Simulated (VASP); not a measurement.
TaAgO3:

```xyz
10
Lattice="2.7641 1.5958 4.5720 -2.7641 1.5958 4.5720 0.0000 -3.1917 4.5720" Properties=species:S:1:pos:R:3 pbc="T T T"
Ta    0.0000    0.0000    0.0000
Ta    0.0000    0.0000    6.8580
Ag    0.0000    0.0000    3.4180
Ag    0.0000    0.0000   10.2760
O     0.3038    1.6423    8.0147
O    -1.5741   -0.5581    8.0147
O     1.2704   -1.0842    8.0147
O     1.4937    0.5116    5.7287
O    -0.3038   -1.5494    5.7287
O    -1.1899    1.0378    5.7287
```

- Program: VASP 6.6.1
- Task: relaxation of cell and atoms
- Functional: PBEsol
- Potentials or basis: VASP PAW PBE potentials, release 64 (Ta_pv, Ag, O)
- Cutoff: 600 eV
- k mesh: 6 × 6 × 6
- Occupations: gaussian, width 0.03 eV
- Spin: no spin polarisation

At the start: pressure 0.6 GPa; volume 12.10 Å³/atom.

**Question.** Where does the relaxation end?

**Answer.** Over 18 steps the energy falls by 15.9 meV/atom and the volume is 11.96 Å³/atom (-1.1 %); space group R-3c (No. 167, to 0.05 Å).

The path:
| step | energy change (eV) | largest force (eV/Å) | pressure (GPa) | volume (Å³) |
| --- | --- | --- | --- | --- |
| 1 | 0.0000 | 0.7967 | 0.58 | 121.00 |
| 2 | -0.1096 | 0.1709 | -1.98 | 121.77 |
| 3 | -0.1119 | 0.1127 | -2.31 | 121.92 |
| 4 | -0.1071 | 0.2797 | 3.31 | 118.93 |
| 5 | -0.1239 | 0.1700 | 0.18 | 120.53 |
| 6 | -0.1326 | 0.1457 | 0.24 | 120.36 |
| 7 | -0.1484 | 0.1271 | 0.52 | 119.85 |
| 8 | -0.1273 | 0.2960 | 1.32 | 118.82 |
| 9 | -0.1501 | 0.1468 | 0.70 | 119.64 |
| 10 | -0.1547 | 0.0822 | -0.76 | 120.21 |
| 11 | -0.1547 | 0.0824 | -0.77 | 120.21 |
| 12 | -0.1584 | 0.0104 | -0.24 | 119.80 |
| 13 | -0.1587 | 0.0183 | -0.06 | 119.66 |
| 14 | -0.1590 | 0.0087 | 0.07 | 119.59 |
| 15 | -0.1590 | 0.0096 | 0.21 | 119.51 |
| 16 | -0.1590 | 0.0062 | 0.15 | 119.53 |
| 17 | -0.1591 | 0.0098 | -0.16 | 119.69 |
| 18 | -0.1591 | 0.0068 | -0.01 | 119.62 |

Final structure:
```
Ta Ag O
1.0
     2.73810    1.58084    4.60583
    -2.73810    1.58084    4.60583
     0.00000   -3.16168    4.60583
Ta Ag O
2 2 6
Cartesian
  0.0000 0.0000 0.0092
  0.0000 0.0000 6.9179
  0.0000 0.0000 3.4571
  0.0000 0.0000 10.3659
  0.3780 1.5818 8.0664
  -1.5589 -0.4635 8.0664
  1.1809 -1.1183 8.0664
  1.5572 0.4625 5.7635
  -0.3780 -1.5799 5.7635
  -1.1792 1.1173 5.7635
```

Caveat: the PAW data sets were made with another functional, which shifts forces and pressure a little.

Run time: the PBEsol cell relaxation behind this (10 atoms in its input) needed 6.1 min of wall time on 8 MPI ranks of Intel Xeon Platinum 8488C (Sapphire Rapids). Command: `mpirun -np 8 vasp_std > vasp.out`. The host was shared, so the time is rough.
